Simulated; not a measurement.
## CaSiBHO₅: 17O NMR of the central transition

Cell: a computed structure from the Materials Project (it need not be an observed phase), taken as it stands.

Space group P2_1/c (No. 14); a = 4.9024, b = 7.7031, c = 9.7169 Å, β = 90.22°.

| site | Wyckoff | site symmetry | x | y | z |
| --- | --- | --- | --- | --- | --- |
| Ca | 4e | 1 | 0.9907 | 0.8970 | 0.3371 |
| Si | 4e | 1 | 0.5325 | 0.2644 | 0.9157 |
| B | 4e | 1 | 0.4325 | 0.0908 | 0.1596 |
| H | 4e | 1 | 0.1932 | 0.9571 | 0.9236 |
| O17 | 4e | 1 | 0.7393 | 0.0877 | 0.1643 |
| O18 | 4e | 1 | 0.7617 | 0.1008 | 0.4628 |
| O19 | 4e | 1 | 0.6688 | 0.7000 | 0.4566 |
| O20 | 4e | 1 | 0.6846 | 0.0857 | 0.8543 |
| O22 | 4e | 1 | 0.6731 | 0.6657 | 0.2103 |

One atom of each set is listed.

Level of theory: DFT, PBE, plane waves and PAW, scalar-relativistic, 420 eV cutoff, Γ-centred 4×3×2 k-points, Fermi–Dirac smearing 0.02 eV.

17O has I = 5/2 and Q = -25.58 mb (Pyykkö 2018); at 14.1 T its Larmor frequency is ν₀ = 81.4 MHz. Only the quadrupole interaction is simulated: positions count from each site's isotropic chemical shift, and J coupling is left out, as are shift anisotropy and dipolar coupling, which fast spinning averages.

Q: Simulate the second-order pattern (fast magic-angle spinning, Gaussian broadening 0.3 kHz) of site O17 (1 H at 0.98 Å, 1 B at 1.50 Å, angle 109°; also 2 Ca at 2.55–2.73 Å).

A: The calculation gives C_Q = -7.35 MHz and η = 0.83, so ν_Q = 1.10 MHz and the centre of gravity lies at -60.2 ppm (-4.90 kHz).

offset (kHz), height and a bar:
```
   -11.74          0 
   -11.43          0 
   -11.11          4 #
   -10.79          8 ##
   -10.47          9 ###
   -10.15         16 #####
    -9.83         18 #####
    -9.51         19 ######
    -9.20         20 ######
    -8.88         20 ######
    -8.56         21 ######
    -8.24         22 #######
    -7.92         24 #######
    -7.60         25 #######
    -7.28         26 ########
    -6.97         28 ########
    -6.65         31 #########
    -6.33         40 ############
    -6.01         76 #######################
    -5.69        100 ##############################
    -5.37         86 ##########################
    -5.06         84 #########################
    -4.74         90 ###########################
    -4.42         70 #####################
    -4.10         58 ##################
    -3.78         52 ###############
    -3.46         47 ##############
    -3.14         43 #############
    -2.83         40 ############
    -2.51         38 ###########
    -2.19         36 ###########
    -1.87         34 ##########
    -1.55         32 ##########
    -1.23         31 #########
    -0.91         30 #########
    -0.60         28 #########
    -0.28         26 ########
     0.04          8 ##
     0.36          0 
     0.68          0
```

Hardware: 1 thread of Intel Xeon Platinum 8488C (Sapphire Rapids) (x86_64; 48 cores open to the job, memory cap 2.5 GiB, no GPU), a shared host with a load of 0.4 a core. Wall time 56 s, CPU time 54 s, peak memory 0.96 GiB.
